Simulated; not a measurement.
BiO: single point with PBE

BiO:

```xyz
2
Lattice="1.9999 1.1546 3.1223 -1.9999 1.1546 3.1223 0.0000 -2.3093 3.1223" Properties=species:S:1:pos:R:3 pbc="T T T"
Bi    0.0000    0.0000    0.0681
O     0.0000    0.0000    2.5078
```

The cell comes from a database or a generator and needn't be the stable form of this composition.

```json
{
  "Program": "unnamed code",
  "Task": "single point",
  "Functional": "PBE",
  "Potentials or basis": "all-electron LAPW, scalar-relativistic",
  "Cutoff": "295 eV (chosen from the basis error)",
  "Basis error allowed": "0.001 eV/atom",
  "k mesh": "8 × 8 × 8",
  "Occupations": "gaussian, width 0.05 eV",
  "Spin": "no spin polarisation"
}
```

- Pressure: 0.4 GPa
- Largest force: 0.013 eV/Å
- Band gap on the k mesh: none (metal or under the smearing width)

Forces on the atoms (eV/Å):
```
Bi   0.000  0.000  0.013
O    0.000  0.000 -0.013
```

Levels at points of the mesh, in eV from the Fermi level:
| k point | band 24 | band 25 | band 26 | band 27 | band 28 | band 29 |
| --- | --- | --- | --- | --- | --- | --- |
| (0.00, 0.00, 0.00) | -4.40 | -4.40 | -4.14 | 2.07 | 2.07 | 2.37 |
| (0.00, 0.00, -0.50) | -4.92 | -4.70 | -4.61 | 0.16 | 2.47 | 2.79 |
| (0.00, -0.50, -0.50) | -5.77 | -5.49 | -2.78 | -2.01 | 3.15 | 3.15 |
| (-0.50, -0.50, -0.50) | -5.18 | -4.93 | -4.93 | 0.37 | 2.26 | 2.26 |

Run time: 59 s on 1 thread of Intel(R) Xeon(R) Processor @ 2.70GHz (shared host), peak memory 0.41 GiB.

Caveat: spin-orbit coupling is left out, which moves the levels of the heavy elements; an odd number of electrons without spin polarisation forces a metal; a magnetic or distorted state may lie lower.
